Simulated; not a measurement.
# Size of an impurity on the In site of In2O3: bond length against ionic radius

Calculated with a plane-wave PAW code (scalar-relativistic, PAW set soft_2), PBE, not measured. One In atom in a supercell of 40 atoms is replaced by an element of the same valence, at the host's cell, and the atoms relax from the perfect sites. The crystal:

```
In O
1.0
     2.78762    1.60943    4.91903
    -2.78762    1.60943    4.91903
     0.00000   -3.21886    4.91903
In O
4 6
Direct
  0.64280 0.64280 0.64280
  0.85720 0.85720 0.85720
  0.35720 0.35720 0.35720
  0.14280 0.14280 0.14280
  0.04657 0.75000 0.45343
  0.75000 0.45343 0.04657
  0.45343 0.04657 0.75000
  0.95343 0.25000 0.54657
  0.54657 0.95343 0.25000
  0.25000 0.54657 0.95343
```

r is the ionic radius for 6-fold coordination (Shannon 1976; In: 0.80 Å), d the mean distance to the 6 O around the site (2.22 Å in the host), and E the energy that the cell gains by relaxing. Runs that failed or are kept aside for tests aren't shown.

```
impurity  r (Å)  d (Å)  E (eV)
      Ga   0.62   2.10    0.51
      Lu  0.861   2.24    0.03
       Y   0.90   2.27    0.13
      Gd  0.938      ?       ?
      La  1.032   2.40    1.37
```

Q: What bond length does the trend give for Gd, and what did the calculation find?

A: A straight line d = a + b r through the 4 complete rows: the means are r = 0.853 and d = 2.252 Å; the sum of (r − mean)² is 0.0886 and that of (r − mean)(d − mean) is 0.0627, so b = 0.71 and a = 1.65 Å. The rows lie within 0.02 Å of it. For Gd the line gives 2.31 Å; the calculation gave 2.30 Å. At the radius of In itself the line gives 2.21 Å, against 2.22 Å in the host. The bonds take up about 71 % of the difference in radius; the lattice around the impurity holds them back.

Q: Does the gain follow the square of the size difference?

A: An elastic picture has E grow as (r − r(In))². The best factor is 22.6 eV/Å², which follows the rows (R² = 0.92; worst Ga, 0.73 against 0.51 eV) and gives 0.43 eV for Gd; the calculation gave 0.32 eV.

Caveats: Gd without a U keeps its half-filled shell, but its 4f levels lie too near the Fermi level; atoms kept the symmetry of the start, so a distorted state could lie lower; open f or d shells may hold a state above the lowest; small supercell, so strains of neighbouring images add up.

Timing: 8 of the runs behind this (inputs of 10 to 40 atoms) took 2.6 to 74 s of wall time each (median 39 s), on 8 threads of Arm Neoverse V1. For example: PBE single point (40 atoms), 2.6 s; PBE cell relaxation (10 atoms), 20 s; PBE relaxation (5 runs, 40 atoms), 34 to 74 s each. Launch command: `dft run input.yaml --threads 8 --pin off --max-ram 16384MiB --backend cpu --events-out ev --progress --plain --runs-dir out`. The times give a sense of scale, and aren't a controlled comparison. The machines were shared with other jobs. The program was a development build.
